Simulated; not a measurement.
# Two runs on YAu

Structure from Materials Project entry mp-11261 (possibly hypothetical), not relaxed further. The listed cell was then made from it by scaling, straining or moving an atom.

First run: DFT, PBE, PAW with the program's default frozen-core files, scalar-relativistic.

Command: `dft run input.yaml --threads 1 --pin off --max-ram 2048MiB --backend cpu --events-out ev --progress --plain --runs-dir out` The run took about 3.7 s on 1 thread of a shared machine.

```yaml
crystal:
  lattice:
    - [3.6104020326, 0.0, 0.0]
    - [0.0, 3.6104020326, 0.0]
    - [0.0, 0.0, 3.6104020326]
  atoms:
    - { symbol: "Y", position: [0.5, 0.5, 0.5] }
    - { symbol: Au, position: [0.0, 0.0, 0.0] }
kpoints:
  mp_grid: { grid: [10, 10, 10] }
scf:
  occupations: { method: fermi_dirac, width: 0.03 }
hamiltonian:
  xc: pbe
  pseudopotentials: { kind: paw }
output:
  forces: true
  stress: true
  eigenvalues: true
  efg: { contact_densities: true }
  write_density: true
  write_potential: true
  elf: true
  volumetric_format: npy
```

Result: converged; pressure -0.22 GPa; no gap on the k mesh; 6 SCF iterations.

Spin–orbit coupling is left out, though it moves levels of the heavy atoms by tenths of an eV or more.

The input is then changed:

```diff
@@ -11,6 +11,7 @@
 scf:
   occupations: { method: fermi_dirac, width: 0.03 }
+  n_extra_bands: 2
 hamiltonian:
-  xc: pbe
+  xc: r2scan
   pseudopotentials: { kind: paw }
 output:
@@ -19,7 +20,3 @@
   eigenvalues: true
   efg: { contact_densities: true }
-  write_density: true
-  write_potential: true
-  elf: true
-  volumetric_format: npy
```

(1) What does the second run give?

Answers

(1) It converged; pressure -1.70 GPa; no gap on the k mesh; 7 SCF iterations.
